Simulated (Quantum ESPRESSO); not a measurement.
# BiO (R3m) in Quantum ESPRESSO: equation of state

How stiff is BiO in PBE, and what volume does it want? The cell is scaled to several volumes.

Everything below comes from runs of Quantum ESPRESSO 7.5. Logs are shortened: lines on timing, memory, paths and dates and some standing lists are left out, and cuts for length are marked.

**1. The crystal as given**

It takes space group R3m (No. 160, trigonal). Conventional cell: a = 4.000 Å, b = 4.000 Å, c = 9.367 Å, α = 90.00°, β = 90.00°, γ = 120.00°. Bi (site symmetry 3m) has 4 O at 2.41 to 2.44 Å as nearest neighbours. Around O (site symmetry 3m) lie 4 Bi at 2.41 to 2.44 Å.

The cell comes from a database or a generator and needn't be the stable form of this composition.

**2. Single point, PBE, 20.33 Å³/atom**

The input, pw.in:

```
&CONTROL
  calculation = 'scf'
  prefix = 'pwscf'
  outdir = './tmp'
  pseudo_dir = './pseudo'
  tstress = .true.
  disk_io = 'nowf'
/
&SYSTEM
  ibrav = 0
  nat = 2
  ntyp = 2
  ecutwfc = 55
  ecutrho = 440
  nbnd = 17
  occupations = 'smearing'
  smearing = 'fd'
  degauss = 0.00367493
/
&ELECTRONS
  conv_thr = 4d-10
  electron_maxstep = 120
  mixing_beta = 0.5
/
ATOMIC_SPECIES
Bi   208.9804 Bi_pbe_v1.uspp.F.UPF
O     15.9990 O.pbe-n-kjpaw_psl.0.1.UPF
CELL_PARAMETERS angstrom
   1.9590728313    1.1310712265    3.0585898092
  -1.9590728313    1.1310712265    3.0585898092
   0.0000000000   -2.2621424530    3.0585898092
ATOMIC_POSITIONS crystal
Bi     0.0072720000    0.0072720000    0.0072720000
O      0.2677280000    0.2677280000    0.2677280000
K_POINTS automatic
8 8 8 0 0 0
```

Potentials or basis: SSSP 1.3 efficiency PBE.

Run with:

```bash
$ OMP_NUM_THREADS=1 pw.x -in pw.in > pw.out
```

pw.out:

```text
This program is part of the open-source Quantum ESPRESSO suite
     for quantum simulation of materials; please cite
         "P. Giannozzi et al., J. Phys.:Condens. Matter 21 395502 (2009);
         "P. Giannozzi et al., J. Phys.:Condens. Matter 29 465901 (2017);
         "P. Giannozzi et al., J. Chem. Phys. 152 154105 (2020);
     in publications or presentations arising from this work. More details at

     file O.pbe-n-kjpaw_psl.0.1.UPF: wavefunction(s)  2P renormalized
     Message from routine setup:
     using ibrav=0 with symmetry is DISCOURAGED, use correct ibrav instead

     G-vector sticks info
     --------------------
     sticks:   dense  smooth     PW     G-vecs:    dense   smooth      PW
     Sum        1589     789    249                42693    15057    2649

     Using Slab Decomposition

     bravais-lattice index     =            0
     lattice parameter (alat)  =       7.1890  a.u.
     unit-cell volume          =     274.4161 (a.u.)^3
     number of atoms/cell      =            2
     number of atomic types    =            2
     number of electrons       =        21.00
     number of Kohn-Sham states=           17
     kinetic-energy cutoff     =      55.0000  Ry
     charge density cutoff     =     440.0000  Ry
     scf convergence threshold =      4.0E-10
     mixing beta               =       0.5000
     number of iterations used =            8  plain     mixing
     Exchange-correlation= SLA  PW   PBX  PBC
                           (   1   4   3   4   0   0   0)

     celldm(1)=   7.188976  celldm(2)=   0.000000  celldm(3)=   0.000000
     celldm(4)=   0.000000  celldm(5)=   0.000000  celldm(6)=   0.000000

     crystal axes: (cart. coord. in units of alat)
               a(1) = (   0.514971   0.297318   0.803994 )
               a(2) = (  -0.514971   0.297318   0.803994 )
               a(3) = (   0.000000  -0.594637   0.803994 )

     reciprocal axes: (cart. coord. in units 2 pi/alat)
               b(1) = (  0.970929  0.560566  0.414597 )
               b(2) = ( -0.970929  0.560566  0.414597 )
               b(3) = (  0.000000 -1.121133  0.414597 )

     PseudoPot. # 1 for Bi read from file:
     Bi_pbe_v1.uspp.F.UPF
     Pseudo is Ultrasoft + core correction, Zval = 15.0
     Generated by new atomic code, or converted to UPF format
     Using radial grid of  899 points,  6 beta functions with:
                l(1) =   0
                l(2) =   0
                l(3) =   1
                l(4) =   1
                l(5) =   2
                l(6) =   2
     Q(r) pseudized with  6 coefficients,  rinner =    1.000   1.000   1.000
                                                       1.000   1.000

     PseudoPot. # 2 for O  read from file:
     O.pbe-n-kjpaw_psl.0.1.UPF
     Pseudo is Projector augmented-wave + core cor, Zval =  6.0
     Generated using "atomic" code by A. Dal Corso  v.5.0.99 svn rev. 10869
     Shape of augmentation charge: BESSEL
     Using radial grid of 1095 points,  4 beta functions with:
                l(1) =   0
                l(2) =   0
                l(3) =   1
                l(4) =   1
     Q(r) pseudized with 0 coefficients

     atomic species   valence    mass     pseudopotential
     Bi               15.00   208.98040     Bi( 1.00)
     O                 6.00    15.99900     O ( 1.00)

      6 Sym. Ops. (no inversion) found

   Cartesian axes

     site n.     atom                  positions (alat units)
         1        Bi     tau(   1) = (  -0.0000000  -0.0000000   0.0175399  )
         2        O      tau(   2) = (   0.0000000  -0.0000000   0.6457555  )

     number of k points=    65  Fermi-Dirac smearing, width (Ry)=  0.0037
                       cart. coord. in units 2pi/alat
        k(    1) = (   0.0000000   0.0000000   0.0000000), wk =   0.0039062
        k(    2) = (   0.0000000  -0.1401416   0.0518246), wk =   0.0234375
        k(    3) = (   0.0000000  -0.2802831   0.1036491), wk =   0.0234375
        k(    4) = (   0.0000000  -0.4204247   0.1554737), wk =   0.0234375
        k(    5) = (   0.0000000   0.5605663  -0.2072983), wk =   0.0117188
        k(    6) = (  -0.1213662  -0.0700708   0.1036491), wk =   0.0234375
[... 57 lines left out ...]
        k(   64) = (   0.8495631   0.3503539  -0.2072983), wk =   0.0234375
        k(   65) = (   0.0000000   0.0000000  -0.6218948), wk =   0.0039062

     Dense  grid:    42693 G-vectors     FFT dimensions: (  48,  48,  48)

     Smooth grid:    15057 G-vectors     FFT dimensions: (  36,  36,  36)

     Check: negative core charge=   -0.000002

     Initial potential from superposition of free atoms

     starting charge      20.0000, renormalised to      21.0000

     negative rho (up, down):  4.335E-02 0.000E+00
     Starting wfcs are   13 randomized atomic wfcs +    4 random wfcs

     Self-consistent Calculation

     iteration #  1     ecut=    55.00 Ry     beta= 0.50
     Davidson diagonalization with overlap
     ethr =  1.00E-02,  avg # of iterations =  6.0

     negative rho (up, down):  4.003E-02 0.000E+00

     total energy              =    -226.68785467 Ry
     estimated scf accuracy    <       0.58907668 Ry

     iteration #  2     ecut=    55.00 Ry     beta= 0.50
     Davidson diagonalization with overlap
     ethr =  2.81E-03,  avg # of iterations =  2.1
[... 78 lines left out ...]
     iteration # 11     ecut=    55.00 Ry     beta= 0.50
     Davidson diagonalization with overlap
     ethr =  3.32E-12,  avg # of iterations =  2.0

     negative rho (up, down):  4.092E-02 0.000E+00

     End of self-consistent calculation

          k = 0.0000 0.0000 0.0000 (  1885 PWs)   bands (ev):

   -12.9144 -12.9144 -12.8929 -12.8610 -12.8610  -9.1282   0.7060   6.3768
     6.3768   6.6386  13.2789  13.2789  13.6342  16.6562  21.1265  21.1265
    21.5594

          k = 0.0000-0.1401 0.0518 (  1900 PWs)   bands (ev):

   -12.9277 -12.9094 -12.8887 -12.8610 -12.8597  -9.0207   0.5191   6.2855
     6.4144   6.5591  12.3954  13.4275  13.6527  17.8208  20.5246  20.6248
    21.1230
[... 235 lines left out ...]
          k = 0.6068 0.0701-0.2591 (  1874 PWs)   bands (ev):

   -13.0378 -12.8849 -12.8641 -12.8491 -12.8232  -8.0587  -0.6969   4.3836
     5.2780   8.4905  10.5106  12.4982  14.1070  17.1047  21.5060  21.8761
    24.0453

          k = 0.6068-0.0701-0.2073 (  1892 PWs)   bands (ev):

   -13.0195 -12.8922 -12.8696 -12.8541 -12.8246  -8.1610  -0.6878   4.5188
     5.7092   7.9182  11.1625  12.4691  13.9945  17.9194  20.5975  21.5902
    23.6072

          k = 0.4855 0.2803-0.2591 (  1890 PWs)   bands (ev):

   -13.0624 -12.8903 -12.8392 -12.8327 -12.8319  -8.0674  -0.6649   4.9735
     5.0178   8.1681   9.4893  13.7847  14.3685  16.0099  20.5532  24.0569
    24.9074
[... 121 lines left out ...]
          k = 0.0000 0.0000-0.6219 (  1862 PWs)   bands (ev):

   -13.0162 -12.9007 -12.9007 -12.8250 -12.8250  -8.2440  -0.2450   5.6720
     5.8096   5.8096  11.4355  13.4585  13.4585  17.4288  20.9594  20.9594
    21.9373

     the Fermi energy is    11.0307 ev

!    total energy              =    -226.86791891 Ry
     estimated scf accuracy    <          1.6E-10 Ry
     smearing contrib. (-TS)   =      -0.00082673 Ry
     internal energy E=F+TS    =    -226.86709218 Ry

     The total energy is F=E-TS. E is the sum of the following terms:
     one-electron contribution =     -58.66294299 Ry
     hartree contribution      =      43.42668508 Ry
     xc contribution           =     -72.03446851 Ry
     ewald contribution        =    -130.05631029 Ry
     one-center paw contrib.   =      -9.54005547 Ry

     convergence has been achieved in  11 iterations

     Computing stress (Cartesian axis) and pressure

     negative rho (up, down):  4.092E-02 0.000E+00
          total   stress  (Ry/bohr**3)                   (kbar)     P=       58.60
   0.00041319   0.00000000  -0.00000000           60.78        0.00       -0.00
   0.00000000   0.00041319   0.00000000            0.00       60.78        0.00
  -0.00000000  -0.00000000   0.00036870           -0.00       -0.00       54.24

=------------------------------------------------------------------------------=
   JOB DONE.
=------------------------------------------------------------------------------=
```

Run time: 39 s. Hardware: 1 thread of Arm Neoverse V2, shared host; peak memory 0.22 GiB.

What came out:

| Quantity | Value |
| --- | --- |
| Free energy | -3086.6953 eV |
| Pressure | 5.9 GPa |
| Band gap on the k mesh | none (metal or under the smearing width) |

Caveat: spin-orbit coupling is left out, which moves the levels of the heavy elements; an odd number of electrons without spin polarisation forces a metal; a magnetic or distorted state may lie lower.

**3. Single point, PBE, 20.76 Å³/atom**

Edit pw.in of step 2 so:

```diff
@@ -28,5 +28,5 @@
 CELL_PARAMETERS angstrom
-   1.9590728313    1.1310712265    3.0585898092
-  -1.9590728313    1.1310712265    3.0585898092
-   0.0000000000   -2.2621424530    3.0585898092
+   1.9728695734    1.1390367793    3.0801298838
+  -1.9728695734    1.1390367793    3.0801298838
+   0.0000000000   -2.2780735586    3.0801298838
 ATOMIC_POSITIONS crystal
```

Potentials or basis: SSSP 1.3 efficiency PBE.

Run with:

```bash
$ OMP_NUM_THREADS=1 pw.x -in pw.in > pw.out
```

Wall time 40 s (1 thread of Arm Neoverse V2, shared host); peak memory 0.23 GiB.

Results (log left out):

```yaml
Free_energy: -3086.7222 eV
Pressure: 3.8 GPa
Band_gap_on_the_k_mesh: none (metal or under the smearing width)
```

Caveat: spin-orbit coupling is left out, which moves the levels of the heavy elements; an odd number of electrons without spin polarisation forces a metal; a magnetic or distorted state may lie lower.

**4. Single point, PBE, 21.20 Å³/atom**

Edit pw.in of step 3 so:

```diff
@@ -28,5 +28,5 @@
 CELL_PARAMETERS angstrom
-   1.9728695734    1.1390367793    3.0801298838
-  -1.9728695734    1.1390367793    3.0801298838
-   0.0000000000   -2.2780735586    3.0801298838
+   1.9864760004    1.1468924536    3.1013728301
+  -1.9864760004    1.1468924536    3.1013728301
+   0.0000000000   -2.2937849072    3.1013728301
 ATOMIC_POSITIONS crystal
```

Run with:

```bash
$ OMP_NUM_THREADS=1 pw.x -in pw.in > pw.out
```

Wall time 40 s (1 thread of Arm Neoverse V2, shared host); peak memory 0.23 GiB.

Results (log left out):

* Free energy: -3086.7383 eV
* Pressure: 1.9 GPa
* Band gap on the k mesh: none (metal or under the smearing width)

Caveat: spin-orbit coupling is left out, which moves the levels of the heavy elements; an odd number of electrons without spin polarisation forces a metal; a magnetic or distorted state may lie lower.

**5. Single point, PBE, 21.63 Å³/atom**

Edit pw.in of step 4 so:

```diff
@@ -28,5 +28,5 @@
 CELL_PARAMETERS angstrom
-   1.9864760004    1.1468924536    3.1013728301
-  -1.9864760004    1.1468924536    3.1013728301
-   0.0000000000   -2.2937849072    3.1013728301
+   1.9998985427    1.1546419620    3.1223286876
+  -1.9998985427    1.1546419620    3.1223286876
+   0.0000000000   -2.3092839240    3.1223286876
 ATOMIC_POSITIONS crystal
```

Run with:

```bash
$ OMP_NUM_THREADS=1 pw.x -in pw.in > pw.out
```

Wall time 40 s (1 thread of Arm Neoverse V2, shared host); peak memory 0.23 GiB.

Results (log left out):

```yaml
Free_energy: -3086.7448 eV
Pressure: 0.2 GPa
Band_gap_on_the_k_mesh: none (metal or under the smearing width)
```

Caveat: spin-orbit coupling is left out, which moves the levels of the heavy elements; an odd number of electrons without spin polarisation forces a metal; a magnetic or distorted state may lie lower.

**6. Single point, PBE, 22.06 Å³/atom**

Edit pw.in of step 5 so:

```diff
@@ -28,5 +28,5 @@
 CELL_PARAMETERS angstrom
-   1.9998985427    1.1546419620    3.1223286876
-  -1.9998985427    1.1546419620    3.1223286876
-   0.0000000000   -2.3092839240    3.1223286876
+   2.0131432899    1.1622888204    3.1430069636
+  -2.0131432899    1.1622888204    3.1430069636
+   0.0000000000   -2.3245776407    3.1430069636
 ATOMIC_POSITIONS crystal
```

Potentials or basis: SSSP 1.3 efficiency PBE.

Run with:

```bash
$ OMP_NUM_THREADS=1 pw.x -in pw.in > pw.out
```

pw.out:

```text
This program is part of the open-source Quantum ESPRESSO suite
     for quantum simulation of materials; please cite
         "P. Giannozzi et al., J. Phys.:Condens. Matter 21 395502 (2009);
         "P. Giannozzi et al., J. Phys.:Condens. Matter 29 465901 (2017);
         "P. Giannozzi et al., J. Chem. Phys. 152 154105 (2020);
     in publications or presentations arising from this work. More details at

     file O.pbe-n-kjpaw_psl.0.1.UPF: wavefunction(s)  2P renormalized
     Message from routine setup:
     using ibrav=0 with symmetry is DISCOURAGED, use correct ibrav instead

     G-vector sticks info
     --------------------
     sticks:   dense  smooth     PW     G-vecs:    dense   smooth      PW
     Sum        1691     841    263                46515    16391    2835

     Using Slab Decomposition

     bravais-lattice index     =            0
     lattice parameter (alat)  =       7.3874  a.u.
     unit-cell volume          =     297.7707 (a.u.)^3
     number of atoms/cell      =            2
     number of atomic types    =            2
[... 493 lines left out ...]

          k = 0.6068-0.0701-0.2073 (  2062 PWs)   bands (ev):

   -14.1876 -14.1118 -14.0959 -14.0856 -14.0613  -9.0013  -1.7053   3.7762
     4.8846   6.7485   9.9119  11.0699  12.4680  16.5031  18.9217  19.9163
    21.8829

          k = 0.4855 0.2803-0.2591 (  2056 PWs)   bands (ev):
[... 127 lines left out ...]
   -14.1824 -14.1184 -14.1184 -14.0635 -14.0635  -9.0711  -1.3053   4.6673
     4.9614   4.9614  10.1536  11.9896  11.9896  16.0637  19.3567  19.3567
    20.1613

     the Fermi energy is     9.7719 ev

!    total energy              =    -226.87140319 Ry
     estimated scf accuracy    <          3.3E-10 Ry
     smearing contrib. (-TS)   =      -0.00081520 Ry
     internal energy E=F+TS    =    -226.87058799 Ry

     The total energy is F=E-TS. E is the sum of the following terms:
     one-electron contribution =     -64.05853171 Ry
     hartree contribution      =      45.23160157 Ry
     xc contribution           =     -71.93927337 Ry
     ewald contribution        =    -126.56316383 Ry
     one-center paw contrib.   =      -9.54122064 Ry

     convergence has been achieved in  11 iterations

     Computing stress (Cartesian axis) and pressure

     negative rho (up, down):  4.054E-02 0.000E+00
          total   stress  (Ry/bohr**3)                   (kbar)     P=      -13.06
  -0.00009241   0.00000000  -0.00000000          -13.59        0.00       -0.00
   0.00000000  -0.00009241   0.00000000            0.00      -13.59        0.00
   0.00000000   0.00000000  -0.00008150            0.00        0.00      -11.99

=------------------------------------------------------------------------------=
   JOB DONE.
=------------------------------------------------------------------------------=
```

Run time: 41 s. Hardware: 1 thread of Arm Neoverse V2, shared host; peak memory 0.24 GiB.

Results:

- Free energy: -3086.7427 eV
- Pressure: -1.3 GPa
- Band gap on the k mesh: none (metal or under the smearing width)

Caveat: spin-orbit coupling is left out, which moves the levels of the heavy elements; an odd number of electrons without spin polarisation forces a metal; a magnetic or distorted state may lie lower.

**7. Single point, PBE, 22.50 Å³/atom**

Edit pw.in of step 6 so:

```diff
@@ -28,5 +28,5 @@
 CELL_PARAMETERS angstrom
-   2.0131432899    1.1622888204    3.1430069636
-  -2.0131432899    1.1622888204    3.1430069636
-   0.0000000000   -2.3245776407    3.1430069636
+   2.0262160152    1.1698363618    3.1634166717
+  -2.0262160152    1.1698363618    3.1634166717
+   0.0000000000   -2.3396727237    3.1634166717
 ATOMIC_POSITIONS crystal
```

Run with:

```bash
$ OMP_NUM_THREADS=1 pw.x -in pw.in > pw.out
```

It took 43 s on 1 thread of Arm Neoverse V2, shared host; peak memory 0.24 GiB.

Results (log left out):

```
Free energy            : -3086.7328 eV
Pressure               : -2.6 GPa
Band gap on the k mesh : none (metal or under the smearing width)
```

Caveat: spin-orbit coupling is left out, which moves the levels of the heavy elements; an odd number of electrons without spin polarisation forces a metal; a magnetic or distorted state may lie lower.

**8. Single point, PBE, 22.93 Å³/atom**

Edit pw.in of step 7 so:

```diff
@@ -28,5 +28,5 @@
 CELL_PARAMETERS angstrom
-   2.0262160152    1.1698363618    3.1634166717
-  -2.0262160152    1.1698363618    3.1634166717
-   0.0000000000   -2.3396727237    3.1634166717
+   2.0391221977    1.1772877498    3.1835663657
+  -2.0391221977    1.1772877498    3.1835663657
+   0.0000000000   -2.3545754995    3.1835663657
 ATOMIC_POSITIONS crystal
```

Run with:

```bash
$ OMP_NUM_THREADS=1 pw.x -in pw.in > pw.out
```

It took 37 s on 1 thread of Arm Neoverse V2, shared host; peak memory 0.24 GiB.

It converged, with:

* Free energy: -3086.7160 eV
* Pressure: -3.9 GPa
* Band gap on the k mesh: none (metal or under the smearing width)

Caveat: spin-orbit coupling is left out, which moves the levels of the heavy elements; an odd number of electrons without spin polarisation forces a metal; a magnetic or distorted state may lie lower.

**9. Equation of state, PBE**

Potentials or basis: SSSP 1.3 efficiency PBE.

This step only gathers the single runs of the series.

What came out:

| Quantity | Value |
| --- | --- |
| Equilibrium volume | 21.73 Å³/atom |
| Bulk modulus at fixed shape and positions | 78 GPa |
| Pressure derivative of the bulk modulus | 4.5 |

Energy against volume, from the lowest point:
| volume (Å³/atom) | energy (meV/atom) |
| --- | --- |
| 20.332 | 24.77 |
| 20.765 | 11.32 |
| 21.197 | 3.25 |
| 21.630 | 0.00 |
| 22.063 | 1.06 |
| 22.495 | 6.00 |
| 22.928 | 14.39 |

Caveat: the cell was scaled at fixed shape and fractional positions, which overstates the stiffness of a crystal with free parameters, most of all of layers and chains; spin-orbit coupling is left out, which moves the levels of the heavy elements.
